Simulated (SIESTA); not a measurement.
# AlP: band structure with AM05

**Measured values to compare with.**

A printed reference work, data compilation reports, for a bulk crystal of AlP at 4.2 K: band gap 2.505 eV (indirect).

AlP:

```
P Al
1.0
     0.00000    2.72550    2.72550
     2.72550    0.00000    2.72550
     2.72550    2.72550    0.00000
P Al
1 1
Direct
  0.75000 0.75000 0.75000
  0.00000 0.00000 0.00000
```

```json
{
 "Program": "SIESTA 5.4.2",
 "Task": "band structure",
 "Functional": "AM05",
 "Potentials or basis": "PseudoDojo 0.4 standard (PBEsol files)",
 "Basis": "DZP (energy shift 0.003 Ry)",
 "Grid cutoff": "500 Ry",
 "Energy shift": "0.003 Ry",
 "k mesh": "8 × 8 × 8",
 "Occupations": "fermi-dirac, width 0.05 eV",
 "Spin": "no spin polarisation"
}
```

```json
{
  "Pressure": "1.9 GPa",
  "Band gap on the k mesh": "1.48 eV, indirect (least direct gap 3.59 eV)",
  "Band gap along the path": "1.48 eV, indirect (least direct gap 3.59 eV)"
}
```

Levels at the corners of the path, in eV from the valence-band top:
```tsv
point	band 2	band 3	band 4	band 5	band 6	band 7
Γ	0.00	0.00	0.00	3.63	4.50	4.50
X	-5.39	-2.15	-2.15	1.48	2.41	11.20
W	-4.99	-3.23	-2.88	4.29	5.98	6.12
K	-5.10	-3.49	-1.77	2.36	5.09	8.60
Γ	0.00	0.00	0.00	3.63	4.50	4.50
L	-5.61	-0.78	-0.78	2.82	4.73	4.73
U	-5.10	-3.49	-1.77	2.36	5.09	8.60
W	-4.99	-3.23	-2.88	4.29	5.98	6.12
L	-5.61	-0.78	-0.78	2.82	4.73	4.73
K	-5.10	-3.49	-1.77	2.36	5.09	8.60
U	-5.10	-3.49	-1.77	2.36	5.09	8.60
X	-5.39	-2.15	-2.15	1.48	2.41	11.20
```

Run time: 36 s on 1 thread of Intel(R) Xeon(R) Platinum 8488C (Sapphire Rapids), on a shared host, peak memory 0.29 GiB.

A measured gap of AlP is 2.505 eV (indirect; 4.2 K; a printed reference work, data compilation); the calculated 1.48 eV misses it by -1.02 eV. The value is that of AM05 in an atomic basis (PseudoDojo 0.4 standard (PBEsol files), DZP (energy shift 0.003 Ry)), whose error adds to the functional's,, without temperature or zero-point motion. Semilocal functionals fall short of measured gaps as a rule.

Caveat: the potentials were made for another functional, which shifts forces and pressure; the basis of atomic orbitals isn't converged, which shifts pressures, moduli and gaps.
